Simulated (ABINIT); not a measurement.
Crystal: HgS.

```
CELL_PARAMETERS angstrom
0.00000 2.79076 2.79076
2.79076 0.00000 2.79076
2.79076 2.79076 0.00000
ATOMIC_POSITIONS crystal
Hg 0.00000 0.00000 0.00000
S 0.50000 0.50000 0.50000
```

Measurements of this composition are mostly on another form, of space group No. 152.

Program: ABINIT 10.8.3 (patched build). Alike in all runs: task band structure; no spin polarisation; cell as given; k mesh 8 × 8 × 8; smearing fermi-dirac 0.05 eV.

**Question.** Order these runs on this cell by their pressure, lowest first.
A. level PW91; potentials or basis JTH PAW PBE v2.0; cutoff (eV) 544; fine-grid cutoff 1088.46 eV
B. level RPBE; potentials or basis JTH PAW PBE v2.0; cutoff (eV) 544; fine-grid cutoff 1088.46 eV
C. level r2SCAN; potentials or basis JTH PAW LDA v2.0; cutoff (eV) 653; fine-grid cutoff 1251.72 eV

**Answer.** C (-2.5 GPa), A (-0.6 GPa), B (1.9 GPa).

Caveats: the PAW data sets were made with another functional, which shifts forces and pressure a little.

Runs at the PBE level aren't shown here.

Wall time of the runs with 2 atoms in the input: RPBE band structure, 84 s; PW91 band structure, 1.9 min; r2SCAN band structure, 7.9 min. They ran on one thread of Arm Neoverse V1. Launch command: `abinit run.abi > log 2>&1`. The times give a sense of scale, and aren't a controlled comparison. The hosts were shared with other jobs.
